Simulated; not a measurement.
The system is FeP.

```
CELL_PARAMETERS angstrom
5.18700 0.00000 0.00000
0.00000 3.09300 0.00000
0.00000 0.00000 5.79300
ATOMIC_POSITIONS crystal
Fe 0.49500 0.75000 0.30000
Fe 0.50500 0.25000 0.70000
Fe 0.00500 0.25000 0.80000
Fe 0.99500 0.75000 0.20000
P 0.31000 0.75000 0.93000
P 0.69000 0.25000 0.07000
P 0.19000 0.25000 0.43000
P 0.81000 0.75000 0.57000
```

Base run:

```yaml
Program: an electronic-structure code
Functional: PBE
Potentials_or_basis: built-in PAW
Cutoff: "420 eV (not typed: the program's choice for these potentials)"
k_mesh: 5 × 9 × 5
Occupations: fermi-dirac, width 0.05 eV
Spin: no spin polarisation
```

Its results: band gap on the k mesh none (metal or under the smearing width); pressure -6.4 GPa; largest force 0.332 eV/Å.

Task: The run is repeated on the same cell with these changes: spin from no spin polarisation to collinear spin, antiferromagnetic start. What comes out?

Result: Band gap on the k mesh none (metal or under the smearing width); pressure -4.9 GPa; net moment 0.00 μB per cell; site moments Fe +0.72, -0.72; P -0.00, +0.00 μB; largest force 0.270 eV/Å.

Cost: of two timed runs behind this (PBE single point; inputs of 8 atoms), the shorter took 4.5 s of wall time and the longer 24 s, on 4 threads of Arm Neoverse V1. The hosts were shared with other jobs. The program was a development build.
